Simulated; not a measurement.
The system is Cd2SeS.

```
Cd Se S
1.0
     4.29765    0.00000    0.00000
    -2.14883    3.72188    0.00000
     0.00000    0.00000    7.00787
Cd Se S
2 1 1
Direct
  0.33333 0.66667 0.00964
  0.00000 0.00000 0.49023
  0.33333 0.66667 0.62575
  0.00000 0.00000 0.12238
```

The cell comes from a database or a generator and needn't be the stable form of this composition.

Base run:

```yaml
Program: an electronic-structure code
Functional: PBE0
Potentials_or_basis: built-in PAW
Cutoff: "420 eV (not typed: the program's choice for these potentials)"
k_mesh: 6 × 6 × 4
Occupations: fermi-dirac, width 0.05 eV
Spin: no spin polarisation
```

Its results: band gap on the k mesh 2.24 eV, direct; pressure -1.6 GPa; largest force 0.022 eV/Å.

Question: The run is repeated on the same cell with these changes: functional from PBE0 to HSE06. What comes out?

Answer: Band gap on the k mesh 1.62 eV, direct; pressure -1.5 GPa; largest force 0.022 eV/Å.

Caveats: the PAW data sets come from PBE, with cores solved anew for the run's functional, which leaves a small shift of forces and pressure; the thresholds are loose for stress.

Wall times with 4 atoms in the input: PBE0 band structure, 1.9 min; HSE06 band structure, 2 min. They ran on one NVIDIA H100 GPU, with 2 threads of AMD EPYC 7R13 (Zen 3). Each time covers all that its run computed. The hosts were shared, and the program was a development build.
